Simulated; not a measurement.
# ZnSiAs2: a line through a two-coordinate scan

Aim: follow the energy of ZnSiAs₂ (I-42d, No. 122; 8 atoms in the cell) along one coordinate, shift of As5 along [1 0 0], with the other held at shift of As5 along [0 0 1] = −0.49 Å.

Method: DFT PBEsol, scalar-relativistic, plane waves, PAW.

1 further run of the same task is left out (set aside as unsound or not needed).

## Step 1: Starting point

It takes space group I-42d (No. 122, tetragonal). Conventional cell: a = 5.586 Å, b = 5.586 Å, c = 10.915 Å, α = 90.00°, β = 90.00°, γ = 90.00°. Zn (site symmetry -4) is surrounded by 4 As at 2.44 Å. Si (site symmetry -4) is surrounded by 4 As at 2.37 Å. Around As (site symmetry 2) lie 2 Si at 2.37 Å and 2 Zn at 2.44 Å.

As a file:

```cif
data_structure
_symmetry_space_group_name_H-M 'I-42d'
_symmetry_Int_Tables_number 122
_cell_length_a 5.5860
_cell_length_b 5.5860
_cell_length_c 10.9145
_cell_angle_alpha 90.000
_cell_angle_beta 90.000
_cell_angle_gamma 90.000
_cell_volume 340.56
loop_
_atom_site_label
_atom_site_type_symbol
_atom_site_symmetry_multiplicity
_atom_site_Wyckoff_symbol
_atom_site_fract_x
_atom_site_fract_y
_atom_site_fract_z
_atom_site_occupancy
Zn1 Zn 4 a 0.00000 0.00000 0.00000 1
Si1 Si 4 b 0.50000 0.50000 0.00000 1
As1 As 8 d 0.73935 0.75000 0.12500 1
```

It goes back to an entry of the Materials Project.

It is the result of an earlier relaxation at this level (volume 21.29 Å³/atom; gap on the mesh: 1.03 eV).

## Step 2: The scan

Atoms count from 1 in the order of the input.

One atom moved over a plane, all else fixed.

- shift of As5 along [1 0 0]: 5 values from −0.99 to 0.99 Å
- shift of As5 along [0 0 1]: 5 values from −0.99 to 0.99 Å

Nothing else is relaxed (all other atoms fixed). Energies count from the relaxed crystal. Points are written as (first, second).

## Step 3: Point (−0.99 Å, −0.49 Å)

File input.yaml:

```yaml
crystal:
  lattice:
    - [-2.792975022, 2.792975022, 5.4572513941]
    - [2.792975022, -2.792975022, 5.4572513941]
    - [2.792975022, 2.792975022, -5.4572513941]
  atoms:
    - { symbol: Zn, position: [0.0, 0.0, 0.0] }
    - { symbol: Zn, position: [0.75, 0.25, 0.5] }
    - { symbol: Si, position: [0.5, 0.5, 0.0] }
    - { symbol: Si, position: [0.25, 0.75, 0.5] }
    - { symbol: As, position: [0.8296474989, 0.6417717047, 0.3121242059] }
    - { symbol: As, position: [0.1356454229, 0.625, 0.0106454229] }
    - { symbol: As, position: [0.6143545771, 0.125, 0.9893545771] }
    - { symbol: As, position: [0.375, 0.3856454229, 0.5106454229] }
basis:
  ecutwfc: 420
kpoints:
  mp_grid: { grid: [8, 8, 8] }
hamiltonian:
  xc: pbesol
scf:
  occupations: { method: fermi_dirac, width: 0.05 }
output:
  forces: true
  stress: true
  eigenvalues: true
```

The run is started by

```bash
> dft run input.yaml --threads 2 --pin off --max-ram 4096MiB --backend cpu --events-out ev --progress --plain --runs-dir out
```

What it wrote (excerpt; [...] marks lines left out):

```text
Warning: RAYON_NUM_THREADS=2 ignored (pool sized by the plan → 2); use --threads N
[...]
Pseudopotentials: kind: paw
Pseudopotential: Zn, paw, valence charge 12, recommended cutoff 420 eV (normal), Zn.paw
Pseudopotential: Si, paw, valence charge 4, recommended cutoff 420 eV (normal), Si.paw
Pseudopotential: As, paw, valence charge 15, recommended cutoff 420 eV (normal), As.paw
Functional definition: PBEsol
[...]
Crystal: 8 atoms, lattice volume = 170.282 Å³
Basis set: ecut = 420 eV, 3339 PW (Γ), exchange–correlation on 96×96×96 points (8 copies of the dense FFT grid, shifted against one another)
Bands: 56, of which v1, the nominal top of the filled ones, is band 46 counted from 1 (45 counted from 0)
Symmetry: 1 space group operations
Space group: P1 (ITA 1), of the structure as read, at distance tolerance 5.5e-5 Å
k-points: 260 of 512 (time reversal used)
[...]
SCF iter   1: F=—  HF=-27050.869406 eV  |F-HF|=—  |Δ(HF+E_count)|=         —  Δρ=4.19e-3  dr2=4.43e-2  ethr=1.77e-3  ⟨swp⟩=6.7  Hψ=59822  notcnv=0  defer=210
[...]
SCF iter   9: F=-27050.857628 eV  HF=-27050.857628 eV  |F-HF|=2.76e-9  |Δ(HF+E_count)|=   5.28e-8  Δρ=5.21e-6  dr2=4.68e-8  ethr=1.09e-10  ⟨swp⟩=8.9  Hψ=57615  notcnv=0
[...]
SCF converged after 9 iterations
Free energy (F): -27050.857628 eV
[...]
E sigma→0 (E₀):  -27050.857599 eV
Entropy (-TS):   -0.000058 eV (-0.007 meV/atom)
Fermi energy:    8.361553 eV
[...]
--- Forces (eV/Å), atoms counted from 1 ---
  atom   1  Zn    -0.36916750    -0.18460664     0.21133917
  atom   2  Zn     0.10980076     0.09924464    -0.13830622
  atom   3  Si    -5.12998398   -20.30426871   -12.39210173
  atom   4  Si    -0.52885869    -0.11859279    -0.23569569
  atom   5  As     7.83457340    21.45727502    13.85579011
  atom   6  As    -0.25160248    -0.03104216    -0.22053178
  atom   7  As    -0.55658134    -0.57215106    -0.95493681
  atom   8  As    -1.10817632    -0.34582302    -0.12554801
[...]
--- Stress (GPa, compression-positive) ---
        1.984917       6.921384       5.311963
        6.921384      27.890290      17.863871
        5.311963      17.863869      11.941175
  P = ⅓ Tr σ = 13.9388 GPa (139.388 kbar)
--- Band table (eV; the first three rows and the last of 260) ---
[...]
```

Wall time 2.2 min (2 threads of Arm Neoverse V1, shared host); peak memory 1.7 GiB.

Energy on the map's scale: 7.4 eV.

## Step 4: Point (−0.49 Å, −0.49 Å)

Changes to input.yaml since step 3:

```diff
@@ -10,3 +10,3 @@
     - { symbol: Si, position: [0.25, 0.75, 0.5] }
-    - { symbol: As, position: [0.8296474989, 0.6417717047, 0.3121242059] }
+    - { symbol: As, position: [0.8296474989, 0.7303868904, 0.4007393915] }
     - { symbol: As, position: [0.1356454229, 0.625, 0.0106454229] }
```

The run is started by

```bash
> dft run input.yaml --threads 2 --pin off --max-ram 4096MiB --backend cpu --events-out ev --progress --plain --runs-dir out
```

What it wrote (excerpt; [...] marks lines left out):

```text
Warning: RAYON_NUM_THREADS=2 ignored (pool sized by the plan → 2); use --threads N
[...]
Pseudopotentials: kind: paw
Pseudopotential: Zn, paw, valence charge 12, recommended cutoff 420 eV (normal), Zn.paw
Pseudopotential: Si, paw, valence charge 4, recommended cutoff 420 eV (normal), Si.paw
Pseudopotential: As, paw, valence charge 15, recommended cutoff 420 eV (normal), As.paw
Functional definition: PBEsol
[...]
Crystal: 8 atoms, lattice volume = 170.282 Å³
Basis set: ecut = 420 eV, 3339 PW (Γ), exchange–correlation on 96×96×96 points (8 copies of the dense FFT grid, shifted against one another)
Bands: 56, of which v1, the nominal top of the filled ones, is band 46 counted from 1 (45 counted from 0)
Symmetry: 1 space group operations
Space group: P1 (ITA 1), of the structure as read, at distance tolerance 5.5e-5 Å
k-points: 260 of 512 (time reversal used)
[...]
SCF converged after 9 iterations
Free energy (F): -27055.044033 eV
[...]
E sigma→0 (E₀):  -27055.044017 eV
Entropy (-TS):   -0.000033 eV (-0.004 meV/atom)
Fermi energy:    8.323228 eV
[...]
--- Forces (eV/Å), atoms counted from 1 ---
  atom   1  Zn    -0.19111720    -0.23683810     0.11277017
  atom   2  Zn    -0.18150337     0.23283955    -0.40340108
  atom   3  Si    -5.69874573    -9.05010662    -5.63841804
  atom   4  Si    -0.30749033    -0.18653403    -0.60749396
  atom   5  As     7.38096699     9.78066526     7.61623046
  atom   6  As    -0.12638826     0.00809181    -0.37396708
  atom   7  As    -0.30474955    -0.47220961    -0.65139637
  atom   8  As    -0.57097430    -0.07588898    -0.05431536
[...]
--- Stress (GPa, compression-positive) ---
        4.787878       7.464787       4.808976
        7.464787      11.052642       7.652170
        4.808975       7.652169       3.488475
  P = ⅓ Tr σ = 6.4430 GPa (64.430 kbar)
--- Band table (eV; the first three rows and the last of 260) ---
[...]
```

Wall time 2.2 min (2 threads of Arm Neoverse V1, shared host); peak memory 1.7 GiB.

That is 3.2 eV from the zero.

## Step 5: The run at (0.00 Å, −0.49 Å)

Changes to input.yaml since step 4:

```diff
@@ -10,3 +10,3 @@
     - { symbol: Si, position: [0.25, 0.75, 0.5] }
-    - { symbol: As, position: [0.8296474989, 0.7303868904, 0.4007393915] }
+    - { symbol: As, position: [0.8296474989, 0.819002076, 0.4893545771] }
     - { symbol: As, position: [0.1356454229, 0.625, 0.0106454229] }
```

The run is started by

```bash
> dft run input.yaml --threads 2 --pin off --max-ram 4096MiB --backend cpu --events-out ev --progress --plain --runs-dir out
```

What it wrote (excerpt; [...] marks lines left out):

```text
Warning: RAYON_NUM_THREADS=2 ignored (pool sized by the plan → 2); use --threads N
[...]
Pseudopotentials: kind: paw
Pseudopotential: Zn, paw, valence charge 12, recommended cutoff 420 eV (normal), Zn.paw
Pseudopotential: Si, paw, valence charge 4, recommended cutoff 420 eV (normal), Si.paw
Pseudopotential: As, paw, valence charge 15, recommended cutoff 420 eV (normal), As.paw
Functional definition: PBEsol
[...]
Crystal: 8 atoms, lattice volume = 170.282 Å³
Basis set: ecut = 420 eV, 3339 PW (Γ), exchange–correlation on 96×96×96 points (8 copies of the dense FFT grid, shifted against one another)
Bands: 56, of which v1, the nominal top of the filled ones, is band 46 counted from 1 (45 counted from 0)
Symmetry: 1 space group operations
Space group: P1 (ITA 1), of the structure as read, at distance tolerance 5.5e-5 Å
k-points: 260 of 512 (time reversal used)
[...]
SCF converged after 8 iterations
Free energy (F): -27057.053132 eV
[...]
E sigma→0 (E₀):  -27057.053084 eV
Entropy (-TS):   -0.000095 eV (-0.012 meV/atom)
Fermi energy:    8.413637 eV
[...]
--- Forces (eV/Å), atoms counted from 1 ---
  atom   1  Zn     1.29868605     1.23676734    -0.90204799
  atom   2  Zn    -0.25189992     0.31679491    -0.53252105
  atom   3  Si    -1.66389806    -1.71379295    -1.46975731
  atom   4  Si     0.45316707    -0.39858707    -0.91715870
  atom   5  As     0.30668958     0.71308983     4.62311984
  atom   6  As    -0.06090310    -0.07421672    -0.46121866
  atom   7  As    -0.01888309    -0.13409197    -0.44132202
  atom   8  As    -0.06296344     0.05404524     0.10090031
[...]
--- Stress (GPa, compression-positive) ---
        3.375670       4.164640       0.626980
        4.164640       3.300781       0.481700
        0.626980       0.481701      -0.186406
  P = ⅓ Tr σ = 2.1633 GPa (21.633 kbar)
--- Band table (eV; the first three rows and the last of 260) ---
[...]
```

Run time: 2 min. Hardware: 2 threads of Arm Neoverse V1, shared host; peak memory 1.7 GiB.

On the map this point reads 1.2 eV.

## Step 6: Grid point (0.49 Å, −0.49 Å)

Changes to input.yaml since step 5:

```diff
@@ -10,3 +10,3 @@
     - { symbol: Si, position: [0.25, 0.75, 0.5] }
-    - { symbol: As, position: [0.8296474989, 0.819002076, 0.4893545771] }
+    - { symbol: As, position: [0.8296474989, 0.9076172616, 0.5779697627] }
     - { symbol: As, position: [0.1356454229, 0.625, 0.0106454229] }
```

The run is started by

```bash
> dft run input.yaml --threads 2 --pin off --max-ram 4096MiB --backend cpu --events-out ev --progress --plain --runs-dir out
```

What it wrote (excerpt; [...] marks lines left out):

```text
Warning: RAYON_NUM_THREADS=2 ignored (pool sized by the plan → 2); use --threads N
[...]
Pseudopotentials: kind: paw
Pseudopotential: Zn, paw, valence charge 12, recommended cutoff 420 eV (normal), Zn.paw
Pseudopotential: Si, paw, valence charge 4, recommended cutoff 420 eV (normal), Si.paw
Pseudopotential: As, paw, valence charge 15, recommended cutoff 420 eV (normal), As.paw
Functional definition: PBEsol
[...]
Crystal: 8 atoms, lattice volume = 170.282 Å³
Basis set: ecut = 420 eV, 3339 PW (Γ), exchange–correlation on 96×96×96 points (8 copies of the dense FFT grid, shifted against one another)
Bands: 56, of which v1, the nominal top of the filled ones, is band 46 counted from 1 (45 counted from 0)
Symmetry: 1 space group operations
Space group: P1 (ITA 1), of the structure as read, at distance tolerance 5.5e-5 Å
k-points: 260 of 512 (time reversal used)
[...]
SCF converged after 10 iterations
Free energy (F): -27055.370833 eV
[...]
E sigma→0 (E₀):  -27055.369385 eV
Entropy (-TS):   -0.002894 eV (-0.362 meV/atom)
Fermi energy:    8.388790 eV
[...]
--- Forces (eV/Å), atoms counted from 1 ---
  atom   1  Zn     4.44974057     6.90509134    -4.26185357
  atom   2  Zn     0.00361037     0.24717400    -0.30590975
  atom   3  Si     0.92238446     0.49272794    -0.15139712
  atom   4  Si     0.89687344    -0.59655235    -0.83213799
  atom   5  As    -6.74551525    -7.05696691     6.22743232
  atom   6  As    -0.06681440    -0.16984814    -0.43894437
  atom   7  As     0.23948115     0.10194519    -0.42099482
  atom   8  As     0.30023694     0.07643502     0.18379528
[...]
--- Stress (GPa, compression-positive) ---
        1.779254       5.231603      -3.390839
        5.231603       8.964232      -5.064510
       -3.390839      -5.064510       2.990777
  P = ⅓ Tr σ = 4.5781 GPa (45.781 kbar)
--- Band table (eV; the first three rows and the last of 260) ---
[...]
```

It took 2.4 min on 2 threads of Arm Neoverse V1, shared host; peak memory 1.7 GiB.

On the map this point reads 2.9 eV.

## Step 7: Point (0.99 Å, −0.49 Å)

Changes to input.yaml since step 6:

```diff
@@ -10,3 +10,3 @@
     - { symbol: Si, position: [0.25, 0.75, 0.5] }
-    - { symbol: As, position: [0.8296474989, 0.9076172616, 0.5779697627] }
+    - { symbol: As, position: [0.8296474989, 0.9962324472, 0.6665849483] }
     - { symbol: As, position: [0.1356454229, 0.625, 0.0106454229] }
```

The run is started by

```bash
> dft run input.yaml --threads 2 --pin off --max-ram 4096MiB --backend cpu --events-out ev --progress --plain --runs-dir out
```

What it wrote (excerpt; [...] marks lines left out):

```text
Warning: RAYON_NUM_THREADS=2 ignored (pool sized by the plan → 2); use --threads N
[...]
Pseudopotentials: kind: paw
Pseudopotential: Zn, paw, valence charge 12, recommended cutoff 420 eV (normal), Zn.paw
Pseudopotential: Si, paw, valence charge 4, recommended cutoff 420 eV (normal), Si.paw
Pseudopotential: As, paw, valence charge 15, recommended cutoff 420 eV (normal), As.paw
Functional definition: PBEsol
[...]
Crystal: 8 atoms, lattice volume = 170.282 Å³
Basis set: ecut = 420 eV, 3339 PW (Γ), exchange–correlation on 96×96×96 points (8 copies of the dense FFT grid, shifted against one another)
Bands: 56, of which v1, the nominal top of the filled ones, is band 46 counted from 1 (45 counted from 0)
Symmetry: 1 space group operations
Space group: P1 (ITA 1), of the structure as read, at distance tolerance 5.5e-5 Å
k-points: 260 of 512 (time reversal used)
[...]
SCF converged after 10 iterations
Free energy (F): -27051.174087 eV
[...]
E sigma→0 (E₀):  -27051.169070 eV
Entropy (-TS):   -0.010035 eV (-1.254 meV/atom)
Fermi energy:    8.323979 eV
[...]
--- Forces (eV/Å), atoms counted from 1 ---
  atom   1  Zn     5.44635991    18.06763242   -10.83708287
  atom   2  Zn     0.23083450     0.01656399     0.17823151
  atom   3  Si     1.48290052     0.57431387     0.34498262
  atom   4  Si     0.80040299    -0.77717171    -0.63860437
  atom   5  As    -8.82937279   -17.81431176    11.58422403
  atom   6  As     0.01501664    -0.12420054    -0.25428394
  atom   7  As     0.41505915    -0.04011496    -0.56062798
  atom   8  As     0.43879319     0.09728587     0.18315301
[...]
--- Stress (GPa, compression-positive) ---
       -0.062911       6.422142      -4.754358
        6.422140      25.198138     -13.630542
       -4.754356     -13.630540      10.793584
  P = ⅓ Tr σ = 11.9763 GPa (119.763 kbar)
--- Band table (eV; the first three rows and the last of 260) ---
[...]
```

Wall time 2.5 min (2 threads of Arm Neoverse V1, shared host); peak memory 1.7 GiB.

Energy on the map's scale: 7.1 eV.

## Step 8: What came out

```
shift of As5 along [1 0 0] (Å)  step  energy (eV)  slope (eV per Å)  pressure (GPa)  band gap on the k-mesh (eV)  largest force on an atom (eV/Å)
                         −0.99     3          7.4              −7.8            13.9                         0.62                             26.7
                         −0.49     4          3.2              −7.4             6.4                         0.59                             14.4
                          0.00     5          1.2              −0.3             2.2                         0.37                              4.7
                          0.49     6          2.9               6.7             4.6                         0.00                             11.6
                          0.99     7          7.1               8.8            12.0                         0.00                             23.0
```

Energies count from the relaxed crystal. Slopes come from the forces (and the stress, where the cell changes), not from differences of energies.

In words: The lowest point of the line is at 0.00 Å, 1.2 eV from the zero. Energies and slopes round the minimum, fitted together, put the minimum at 0.020 Å, with a curvature of about 16 eV per Å². The highest point computed, at −0.99 Å, lies 6.2 eV above the lowest. The gap on the mesh reads zero on part of the line; semilocal functionals close small gaps early. This is one cut through a surface in two coordinates; the map's lowest point lies off it. The host is rigid and the atom is kept to this plane, so wells and barriers of the map are not those of diffusion. The gap on the mesh closes on part of the grid. Where forces pass 15 eV/Å atoms stand far too close, the PAW spheres overlap strongly and those numbers are rough.
